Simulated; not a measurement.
MnCuO₂: which magnetic state is lowest?

Level of theory: DFT PBE+U, scalar-relativistic, plane waves, PAW.

```yaml
crystal:
  lattice:
    - [2.76500, -1.44200, 0.00000]
    - [2.76500, 1.44200, 0.00000]
    - [-1.48671, 0.00000, 5.70755]
  atoms:
    - { symbol: Mn, position: [0.00000, 0.00000, 0.00000] }
    - { symbol: Cu, position: [0.50000, 0.50000, 0.50000] }
    - { symbol: O, position: [0.41600, 0.41600, 0.14300] }
    - { symbol: O, position: [0.58400, 0.58400, 0.85700] }
```

* plane-wave cutoff: 420 eV
* Γ-centred k-mesh: 16×16×8
* occupation rule: Gaussian smearing, 0.1 eV
* U_eff on Löwdin-orthogonalised atomic d orbitals: Mn 3.9 eV, Cu 4 eV
* list of starting moments (μB, in atom order): 4 1 0 0
* check for lower electronic states after the SCF: on

All runs keep this geometry, which isn't relaxed for the lowest state (largest force there 6.867 eV/Å, pressure 27.4 GPa); relaxing each order would shift the differences by some 110 meV/atom, going by the pressures and a bulk modulus of about 150 GPa. Signs run over the atoms with starting moments. The large starts are 5 2.5 0 0 μB. The small starts are 0.5 0.5 0 0 μB. Site moments are spin moments in atom-centred spheres that scale with the neighbour distance. The states are those that the runs reached from these starts; a lower one can exist.

Starts tried: no spin; ferromagnetic; large parallel starting moments; ferrimagnetic in the cell, signs +-; small parallel starting moments. Which state comes out lowest, and what are the moments?

The lowest state is ferromagnetic, reached from every spin-polarised start, with site moments (μB) Mn +3.10.

```
                              start ends energy above lowest (meV/atom) site moments (μB) gap on mesh (eV) P (GPa)
                            no spin non-magnetic                             652     none over 0.05             metal     17.0
                      ferromagnetic ferromagnetic                            0.00           Mn +3.10             metal     27.4
    large parallel starting moments ferromagnetic                            0.00           Mn +3.10             metal     27.4
ferrimagnetic in the cell, signs +-  ferromagnetic                            0.00           Mn +3.10             metal     27.4
    small parallel starting moments ferromagnetic                            0.00           Mn +3.10             metal     27.4
```

Cost: 5 runs of about 11 core-minutes in all, on AMD EPYC 7B13 (Zen 3) (shared hosts).